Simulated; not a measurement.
A run on Al2Ru that went wrong

Intended: Al2Ru, PBE, plane waves and PAW. The input:

```yaml
crystal:
  lattice:
    - [0.0, 7.5397031611, 8.2987829737]
    - [4.4455346534, 0.0, 8.2987829737]
    - [4.4455346534, 7.5397031611, 0.0]
  atoms:
    - { symbol: Al, position: [0.07906103, 0.42093897, 0.07906103] }
    - { symbol: Al, position: [0.42093897, 0.07906103, 0.42093897] }
    - { symbol: Al, position: [0.17093897, 0.82906103, 0.17093897] }
    - { symbol: Al, position: [0.82906103, 0.17093897, 0.82906103] }
    - { symbol: Ru, position: [0.75, 0.75, 0.75] }
    - { symbol: Ru, position: [0.5, 0.5, 0.5] }
basis:
  ecutwfc: 420
kpoints:
  mp_grid: { grid: [4, 4, 4] }
hamiltonian:
  xc: pbe
scf:
  occupations: { method: gaussian, width: 0.1 }
  max_iter: 75
output:
  forces: true
  stress: true
  eigenvalues: true
```

Command:

```bash
dft run input.yaml --threads 1 --pin off --max-ram 2560MiB --backend cpu --events-out ev --progress --plain --runs-dir out
```

From the log (HF is the Harris–Foulkes energy, dr2 the density residual in eV):

```text
Pseudopotential: Al, paw, valence charge 3, recommended cutoff 420 eV (normal)
Pseudopotential: Ru, paw, valence charge 16, recommended cutoff 420 eV (normal)
Crystal: 6 atoms, lattice volume = 556.317 Å³
Basis set: ecut = 420 eV, 10881 PW (Γ), exchange–correlation on 150×128×120 points (8 copies of the dense FFT grid, shifted against one another)
Bands: 28, of which v1, the nominal top of the filled ones, is band 22 counted from 1 (21 counted from 0)
Symmetry: 8 space group operations
Space group: Fddd (ITA 70), of the structure as read, at distance tolerance 8.2e-5 Å
k-points: 18 of 64
Initial density: superposition of atomic densities, corrected by the library's trained network
SCF iter   1: HF=-13882.390492 eV  Δρ=3.36e-2  dr2=2.24e1
SCF iter   2: HF=-13881.766154 eV  Δρ=4.12e-2  dr2=2.03e1
SCF iter   3: HF=-13881.462052 eV  Δρ=2.40e-2  dr2=3.47e0
SCF iter   4: HF=-13881.379286 eV  Δρ=5.26e-3  dr2=7.56e-1
   ...
SCF iter  14: HF=-13881.338494 eV  Δρ=1.09e-5  dr2=3.97e-7
SCF iter  15: HF=-13881.338494 eV  Δρ=1.16e-5  dr2=3.75e-7
SCF iter  16: F=-13881.338494 eV  HF=-13881.338494 eV  Δρ=2.30e-6  dr2=2.42e-8
SCF 1 converged in 16 iterations: F = -13881.338494 eV  dr2 = 2.42e-8
SCF converged after 16 iterations
Free energy (F): -13881.338494 eV
E sigma→0 (E₀):  -13881.172285 eV
Entropy (-TS):   -0.332419 eV (-55.403 meV/atom)
Fermi energy:    -0.789388 eV
--- Forces (eV/Å), atoms counted from 1 ---
  atom   1  Al     0.00000000    -0.09250852     0.00000000
  atom   2  Al    -0.00000000     0.09250852     0.00000000
  atom   3  Al    -0.00000000     0.09250852     0.00000000
  atom   4  Al     0.00000000    -0.09250852     0.00000000
  atom   5  Ru    -0.00000000     0.00000000     0.00000000
  atom   6  Ru     0.00000000    -0.00000000     0.00000000
--- Stress (GPa, compression-positive) ---
       -2.305051      -0.000000      -0.000000
       -0.000000      -2.117790       0.000000
       -0.000000       0.000000      -2.349027
  P = ⅓ Tr σ = -2.2573 GPa (-22.573 kbar)
```

Question: Which fault does the input hold?
A. A key that the program doesn't know
B. A smearing that washes the moments out
C. A Hubbard U on a species that isn't in the cell
D. A functional's name that the program doesn't know
E. Lattice vectors in bohr read as angstrom

Answer: E. Every length is 1.89 times too long, so the atoms are nearly free. The cure is the vectors in angstrom.

The change to the input (which also takes the mesh and smearing and iteration limit of the reference run):

```diff
 crystal:
   lattice:
-    - [0.0, 7.5397031611, 8.2987829737]
-    - [4.4455346534, 0.0, 8.2987829737]
-    - [4.4455346534, 7.5397031611, 0.0]
+    - [0.0, 3.9898374997, 4.3915250777]
+    - [2.3524746913, 0.0, 4.3915250777]
+    - [2.3524746913, 3.9898374997, 0.0]
 kpoints:
-  mp_grid: { grid: [4, 4, 4] }
+  mp_grid: { grid: [10, 10, 10] }
 scf:
-  occupations: { method: gaussian, width: 0.1 }
-  max_iter: 75
+  occupations: { method: gaussian, width: 0.01 }
```

The mended run converges, with a largest force of 0.028 eV/Å, a gap on the mesh of 0.09 eV. The faulty run's energy lay 5.06 eV per atom higher.

Time of the mended run: 27 s on 1 thread of Intel(R) Xeon(R) Platinum 8259CL CPU @ 2.50GHz (Skylake/Cascade Lake) (shared host), peak memory 0.61 GiB.